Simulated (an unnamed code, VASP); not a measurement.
# Cross-check of ZnO (zincite) between VASP and the unnamed code, part 2 of 2

Aim: how closely do two programs agree when they are given the same cell, functional and k mesh? The cell is taken from a series of runs on this material, whose earlier steps may have relaxed, scaled, displaced or heated it; both programs get it as it stands.

VASP 6.6.1 and the unnamed code.

So far. Step 2 (VASP: single point, LDA): The run ends at a pressure of -6.21 GPa, with forces up to 0.011 eV/Å.

**5. The unnamed code: single point, PBEsol**

Level of this step: the unnamed code beside VASP: Kohn-Sham DFT, plane waves, PBEsol (unnamed code).

A single point takes one fixed geometry, so differences don't come from the geometry; what else differs is listed under the comparison.

The cell is taken from a series of runs on this material, whose earlier steps may have relaxed, scaled, displaced or heated it; both programs get it as it stands.

Input file input.yaml:

```yaml
crystal:
  lattice:
    - [3.2493078425, 0.0, 0.0]
    - [-1.6246539213, 2.8139831363, 0.0]
    - [0.0, 0.0, 5.205709]
  atoms:
    - { symbol: Zn, position: [0.3333333333, 0.6666666667, 0.4989844651] }
    - { symbol: Zn, position: [0.6666666667, 0.3333333333, -0.0010155349] }
    - { symbol: O, position: [0.6666666667, 0.3333333333, 0.3800255349] }
    - { symbol: O, position: [0.3333333333, 0.6666666667, 0.8800255349] }
kpoints:
  mp_grid: { grid: [9, 9, 6] }
hamiltonian:
  xc: pbesol
scf:
  occupations: { method: gaussian, width: 0.01 }
  n_extra_bands: 10
output:
  eigenvalues: true
  eigenstates:
    kpoints:
      - [0.0, 0.0, 0.0]
      - [0.004137147, -0.002068574, 0.0]
      - [0.0, 0.003582875, 0.0]
      - [0.0, 0.0, 0.006628115]
      - [0.002925405, 0.001070772, 0.0]
      - [0.002925405, -0.003996177, 0.0]
      - [0.002925405, -0.001462702, 0.004686785]
      - [0.002925405, -0.001462702, -0.004686785]
      - [0.0, 0.002533475, 0.004686785]
      - [0.0, 0.002533475, -0.004686785]
      - [0.002388583, 0.000874282, 0.003826744]
      - [0.002388583, 0.000874282, -0.003826744]
      - [0.002388583, -0.003262865, 0.003826744]
      - [-0.002388583, 0.003262865, 0.003826744]
      - [-0.004137147, 0.002068574, 0.0]
      - [0.0, -0.003582875, 0.0]
      - [0.0, 0.0, -0.006628115]
      - [-0.002925405, -0.001070772, 0.0]
      - [-0.002925405, 0.003996177, 0.0]
      - [-0.002925405, 0.001462702, -0.004686785]
      - [-0.002925405, 0.001462702, 0.004686785]
      - [0.0, -0.002533475, -0.004686785]
      - [0.0, -0.002533475, 0.004686785]
      - [-0.002388583, -0.000874282, -0.003826744]
      - [-0.002388583, -0.000874282, 0.003826744]
      - [-0.002388583, 0.003262865, -0.003826744]
      - [0.002388583, -0.003262865, -0.003826744]
      - [0.015514302, -0.007757151, 0.0]
      - [0.0, 0.01343578, 0.0]
      - [0.0, 0.0, 0.02485543]
      - [0.010970268, 0.004015397, 0.0]
      - [0.010970268, -0.014985665, 0.0]
      - [0.010970268, -0.005485134, 0.017575443]
      - [0.010970268, -0.005485134, -0.017575443]
      - [0.0, 0.009500531, 0.017575443]
      - [0.0, 0.009500531, -0.017575443]
      - [0.008957187, 0.003278558, 0.014350289]
      - [0.008957187, 0.003278558, -0.014350289]
      - [0.008957187, -0.012235744, 0.014350289]
      - [-0.008957187, 0.012235744, 0.014350289]
      - [-0.015514302, 0.007757151, 0.0]
      - [0.0, -0.01343578, 0.0]
      - [0.0, 0.0, -0.02485543]
      - [-0.010970268, -0.004015397, 0.0]
      - [-0.010970268, 0.014985665, 0.0]
      - [-0.010970268, 0.005485134, -0.017575443]
      - [-0.010970268, 0.005485134, 0.017575443]
      - [0.0, -0.009500531, -0.017575443]
      - [0.0, -0.009500531, 0.017575443]
      - [-0.008957187, -0.003278558, -0.014350289]
      - [-0.008957187, -0.003278558, 0.014350289]
      - [-0.008957187, 0.012235744, -0.014350289]
      - [0.008957187, -0.012235744, -0.014350289]
      - [0.0, 0.0, 0.0]
      - [0.004137147, -0.002068574, 0.0]
      - [0.0, 0.003582875, 0.0]
      - [0.0, 0.0, 0.006628115]
      - [0.002925405, 0.001070772, 0.0]
      - [0.002925405, -0.003996177, 0.0]
      - [0.002925405, -0.001462702, 0.004686785]
      - [0.002925405, -0.001462702, -0.004686785]
      - [0.0, 0.002533475, 0.004686785]
      - [0.0, 0.002533475, -0.004686785]
      - [0.002388583, 0.000874282, 0.003826744]
      - [0.002388583, 0.000874282, -0.003826744]
      - [0.002388583, -0.003262865, 0.003826744]
      - [-0.002388583, 0.003262865, 0.003826744]
      - [-0.004137147, 0.002068574, 0.0]
      - [0.0, -0.003582875, 0.0]
      - [0.0, 0.0, -0.006628115]
      - [-0.002925405, -0.001070772, 0.0]
      - [-0.002925405, 0.003996177, 0.0]
      - [-0.002925405, 0.001462702, -0.004686785]
      - [-0.002925405, 0.001462702, 0.004686785]
      - [0.0, -0.002533475, -0.004686785]
      - [0.0, -0.002533475, 0.004686785]
      - [-0.002388583, -0.000874282, -0.003826744]
      - [-0.002388583, -0.000874282, 0.003826744]
      - [-0.002388583, 0.003262865, -0.003826744]
      - [0.002388583, -0.003262865, -0.003826744]
      - [0.015514302, -0.007757151, 0.0]
      - [0.0, 0.01343578, 0.0]
      - [0.0, 0.0, 0.02485543]
      - [0.010970268, 0.004015397, 0.0]
      - [0.010970268, -0.014985665, 0.0]
      - [0.010970268, -0.005485134, 0.017575443]
      - [0.010970268, -0.005485134, -0.017575443]
      - [0.0, 0.009500531, 0.017575443]
      - [0.0, 0.009500531, -0.017575443]
      - [0.008957187, 0.003278558, 0.014350289]
      - [0.008957187, 0.003278558, -0.014350289]
      - [0.008957187, -0.012235744, 0.014350289]
      - [-0.008957187, 0.012235744, 0.014350289]
      - [-0.015514302, 0.007757151, 0.0]
      - [0.0, -0.01343578, 0.0]
      - [0.0, 0.0, -0.02485543]
      - [-0.010970268, -0.004015397, 0.0]
      - [-0.010970268, 0.014985665, 0.0]
      - [-0.010970268, 0.005485134, -0.017575443]
      - [-0.010970268, 0.005485134, 0.017575443]
      - [0.0, -0.009500531, -0.017575443]
      - [0.0, -0.009500531, 0.017575443]
      - [-0.008957187, -0.003278558, -0.014350289]
      - [-0.008957187, -0.003278558, 0.014350289]
      - [-0.008957187, 0.012235744, -0.014350289]
      - [0.008957187, -0.012235744, -0.014350289]
checkpoint:
  read: start.run
  write: ck
  compress: false
  write_wavefunctions: false
  write_every: 100000
```

Run with:

```bash
$ dft run input.yaml --threads 4 --pin off --max-ram 9216MiB --backend cpu --events-out ev --progress --plain --runs-dir out
```

Numbers of over 12 decimals in the logs are rounded to 6 here.

The log of the run:

```text
Warning: checkpoint.read: basis.xc_grid differs: saved 2, current 1 (points along each axis for each point of the dense box; where the key is left out runs that use forces, runs that use the stress, dielectric runs by a finite field, finite-displacement phonons, runs of phonons.displacement_patterns under a GGA or a meta-GGA, phonons by method: dfpt, dielectric runs by the response, runs on support functions, runs on [...]
[...]
--- Band table (eV; the first three rows and the last of 48) ---
  k-point 0: bands = [... 14 lower, 6.2646, 6.9754, 7.0647, 7.0647, 7.7638, 12.1742, 15.1984, 19.8094, ... 6 higher]
  k-point 1: bands = [... 14 lower, 6.3191, 6.4023, 7.0117, 7.0117, 8.4289, 11.9469, 15.4013, 19.8112, ... 6 higher]
  k-point 2: bands = [... 14 lower, 6.4679, 6.4679, 6.8683, 6.8683, 9.4338, 11.3277, 16.0101, 18.4682, ... 6 higher]
  k-point 47: bands = [... 14 lower, 4.3345, 4.3345, 5.8335, 5.8335, 14.9480, 14.9480, 14.9769, 14.9769, ... 6 higher]
[key lines of the parts left out:]
SCF converged after 2 iterations
Free energy (F): -7684.255217 eV
Fermi energy:    7.414309 eV
```

It took 4 s on 4 threads of Arm Neoverse V2, shared host; peak memory 0.37 GiB.

**6. VASP: single point, PBEsol**

The same cell, functional, mesh and smearing now go to VASP, with its own data sets.

Input file INCAR:

```
SYSTEM = ZnO
PREC = Accurate
ENCUT = 520
EDIFF = 1E-06
NELM = 120
ISMEAR = 0
SIGMA = 0.01
LREAL = .FALSE.
ALGO = Normal
GGA = PS
NBANDS = 24
LORBIT = 11
LWAVE = .FALSE.
LCHARG = .FALSE.
ISIF = 2
LASPH = .TRUE.
GGA_COMPAT = .FALSE.
EFERMI = MIDGAP
KPAR = 2
```

Input file POSCAR:

```
ZnO
1.0
    3.2493078425      0.0000000000      0.0000000000
   -1.6246539213      2.8139831363      0.0000000000
    0.0000000000      0.0000000000      5.2057090000
Zn O
2 2
Direct
    0.3333333334      0.6666666668      0.4989844651
    0.6666666668      0.3333333334      0.9989844651
    0.6666666668      0.3333333334      0.3800255349
    0.3333333334      0.6666666668      0.8800255349
```

Input file KPOINTS:

```
Automatic mesh
0
Gamma
9 9 6
0 0 0
```

The projector-augmented-wave data sets are Zn and O (PBE family, release 64).

Run with:

```bash
$ mpirun -np 2 vasp_std
```

The log of the run:

```text
[banner, memory and clock lines left out]
running    2 mpi-ranks, on    1 nodes
[...]
[... a notice as in an earlier step ...]

 LDA part: xc-table for (Slater+PW92), standard interpolation
 POSCAR, INCAR and KPOINTS ok, starting setup
[...]
entering main loop
       N       E                     dE             d eps       ncg     rms          rms(c)
DAV:   1     0.279927770510E+03    0.27993E+03   -0.18491E+04  2328   0.218E+03
DAV:   2     0.542997511591E+01   -0.27450E+03   -0.26019E+03  2504   0.419E+02
DAV:   3    -0.217771197523E+02   -0.27207E+02   -0.26991E+02  2632   0.139E+02
DAV:   4    -0.222072079012E+02   -0.43009E+00   -0.42981E+00  2648   0.185E+01
[...]
DAV:  12    -0.194109574888E+02   -0.28419E-04   -0.53482E-05  3080   0.125E-01    0.230E-02
DAV:  13    -0.194109539171E+02    0.35717E-05   -0.13588E-05  3056   0.820E-02    0.887E-03
DAV:  14    -0.194109535028E+02    0.41428E-06   -0.58347E-06  2520   0.298E-02
   1 F= -.19410954E+02 E0= -.19410954E+02  d E =0.000000E+00
```

Parts of OUTCAR (step 6):

```text
  Total       -0.2413344     -0.2413344     -0.0134931      0.0000000      0.0000000      0.0000000
  in kB       -8.1233954     -8.1233954     -0.4541819      0.0000000      0.0000000      0.0000000
  external PRESSURE =      -5.5669909 kB  Pullay stress =       0.0000000 kB

 POSITION                                       TOTAL-FORCE (eV/Angst)
 -----------------------------------------------------------------------------------
     -0.00000      1.87599      2.59757        -0.000000     -0.000000      0.003806
      1.62465      0.93799      5.20042         0.000000      0.000000      0.003806
      1.62465      0.93799      1.97830        -0.000000      0.000000     -0.003806
     -0.00000      1.87599      4.58116         0.000000     -0.000000     -0.003806
 -----------------------------------------------------------------------------------
    total drift:                                0.000000     -0.000000     -0.002813

  FREE ENERGIE OF THE ION-ELECTRON SYSTEM (eV)
  ---------------------------------------------------
  free  energy   TOTEN  =       -19.4109535028 eV

  energy  without entropy=      -19.4109535028  energy(sigma->0) =      -19.41095350

[... 2 parts as in an earlier step ...]

[... 1 further part left out ...]
[key lines of the parts left out:]
E-fermi :   1.3917
```

The run ends at a pressure of -0.56 GPa, with forces up to 0.0038 eV/Å.

**7. Differences**

What differs besides the data sets and the points named for the pairs above, as far as they apply: the unnamed code makes its cores anew for this functional, VASP keeps those of its PBE data sets. Total energies have different zeros and are not compared.

Both answers:

```
              quantity  unnamed  VASP  difference
gap on the k mesh (eV)   0.699  0.685      +0.014
```

A gap on the mesh is an upper bound, since the band edges may lie between its points.

**8. What came out**

- difference in gap on the k mesh (single point, LDA): -0.013 eV
- difference in gap on the k mesh (single point, PBEsol): 0.014 eV

**Reading.** The difference in gap on the k mesh is 0.014 eV (single point, PBEsol), within the 0.08 eV picked in this series as the mark of a large difference. 6 further pairs of this series are not shown here. How closely two codes agree says nothing of how well the functional describes the real material.

[Lines on the potential files, build, host, timing and source positions are cut from VASP's logs without a mark.]

[Logs are printed without paths, hosts, clocks, repeated set-up lines and the standing remarks that a program may print on its own settings, such as how far it seeks lower states.]

[Hosts, paths, dates, database ids (printed as entryN), source tags and the programs' standing remarks are cut or masked in the printed files.]

[VASP runs that did not converge can be left out without a line of their own.]
